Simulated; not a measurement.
# YOF (P4/nmm), generalised stacking fault

All numbers below come from DFT PBEsol, scalar-relativistic, plane waves, PAW. Settings: plane waves to 420 eV, k-mesh 6×6×2 (Γ-centred), Gaussian smearing 0.05 eV. No spin polarisation. Energies are free energies at this smearing, counted from the undisturbed cell; pressure is positive in compression.

Reference structure (relaxed at this level; it needn't be the usual structure):

```
Y O F
1.0
    -3.81087    0.00000    0.00000
     0.00000   -3.81087    0.00000
     0.00000    0.00000   10.84288
Y O F
4 4 4
Direct
  0.50000 0.00000 0.28353
  0.50000 0.00000 0.78353
  0.00000 0.50000 0.07217
  0.00000 0.50000 0.57217
  0.00000 0.00000 0.17785
  0.00000 0.00000 0.67785
  0.50000 0.50000 0.17785
  0.50000 0.50000 0.67785
  0.50000 0.50000 0.92785
  0.50000 0.50000 0.42785
  0.00000 0.00000 0.42785
  0.00000 0.00000 0.92785
```

The cut lies on the cell's a–b face, a (0 0 1) plane (indices in the standard cell, whose axes needn't be the Cartesian ones shown) of area 14.52 Å², between layers 1.56 Å apart. Vector c is tilted by f times 1·a + 0·b (length 3.811 Å) with the atoms' Cartesian places fixed: one unrelaxed fault a cell.

Q: Over the sampled range (0.0000 to 0.5000), is the undisturbed cell the lowest point?

A: Yes, every other sampled point lies higher.

Q: Does the gap on the k-mesh survive along the scan?

A: It is 5.06 eV at the start and stays between 3.63 and 5.06 eV.

The scan:

| f | γ (mJ/m²) |
| --- | --- |
| 0.0000 | 0 |
| 0.1000 | 125 |
| 0.2000 | 800 |
| 0.3000 | 2551 |
| 0.4000 | 4984 |
| 0.5000 | 6216 |

Cost: 6 runs of about 3 core-minutes in all, on Arm Neoverse V1 (shared hosts).